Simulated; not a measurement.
Method: DFT PBE, scalar-relativistic, plane waves, PAW. Settings: cutoff 420 eV, Γ-centred meshes spaced at most about 0.3 Å⁻¹, and about 0.25 Å⁻¹ or finer for metals (2π included), Gaussian smearing. No spin polarisation in the final relaxations.

These are static total energies at zero pressure.

Two forms of HfTe₂ were relaxed alike.

A.

```cif
data_structure
_symmetry_space_group_name_H-M 'Pn-3m:1'
_symmetry_Int_Tables_number 224
_cell_length_a 6.2407
_cell_length_b 6.2407
_cell_length_c 6.2407
_cell_angle_alpha 90.000
_cell_angle_beta 90.000
_cell_angle_gamma 90.000
_cell_volume 243.06
loop_
_atom_site_label
_atom_site_type_symbol
_atom_site_symmetry_multiplicity
_atom_site_Wyckoff_symbol
_atom_site_fract_x
_atom_site_fract_y
_atom_site_fract_z
_atom_site_occupancy
Hf1 Hf 2 a 0.00000 0.00000 0.00000 1
Te1 Te 4 b 0.25000 0.25000 0.25000 1
```

B.

```cif
data_structure
_symmetry_space_group_name_H-M 'I4_1/amd:1'
_symmetry_Int_Tables_number 141
_cell_length_a 9.8829
_cell_length_b 9.8829
_cell_length_c 3.6631
_cell_angle_alpha 90.000
_cell_angle_beta 90.000
_cell_angle_gamma 90.000
_cell_volume 357.79
loop_
_atom_site_label
_atom_site_type_symbol
_atom_site_symmetry_multiplicity
_atom_site_Wyckoff_symbol
_atom_site_fract_x
_atom_site_fract_y
_atom_site_fract_z
_atom_site_occupancy
Hf1 Hf 4 a 0.00000 0.00000 0.00000 1
Te1 Te 8 d 0.25000 0.50000 0.87500 1
```

Task: Which would you expect to be lower, and how large is the difference?

Result: They are level within the accuracy (5 meV/atom apart, with B the lower in these runs). A has the anti-cuprite type, space group Pn-3m (No. 224), 40.5 Å³/atom and a gap of 0.67 eV on its mesh; B has space group I4_1/amd (No. 141), 29.8 Å³/atom and no gap. Counting Te atoms around Hf (those within 1.25 times the shortest such distance or 1.15 times the sum of covalent radii, 1.27 where that leaves under three; a plus sign parts nearer from farther groups), A has Hf 4 and B has Hf 4+4. In A, around Hf lie 4 Te at 2.70 Å; around Te lie 2 Hf at 2.70 Å. In B, Hf is surrounded by 4 Te at 2.83 Å, 4 Te at 3.37 Å and 2 Hf at 3.66 Å; Te has 2 Hf at 2.83 Å, 2 Hf at 3.37 Å and 6 Te at 3.61–3.66 Å. Both come from invented guesses. A third cell relaxed alike, in P-3m1 (a Materials Project cell), lies 0.53 eV/atom below the lower of the two.

For metals, differences of a few meV/atom aren't resolved. These runs have no spin–orbit coupling, which can matter for Hf and Te. Kohn–Sham gaps at this level usually fall short of measured ones. The missing spin–orbit coupling can work the other way here. Cells relaxed within their symmetry can be saddle points.

Run times: 3 of the runs behind this (PBE cell relaxation; inputs of 3 to 6 atoms) took 35 s to 3.2 min of wall time each, on one thread of AMD EPYC 9R45 (Zen 5). Launch command: `dft run input.yaml --threads 1 --pin off --max-ram 2560MiB --backend cpu --events-out ev --progress --plain --runs-dir out`. The hosts were shared, and the program was a development build.
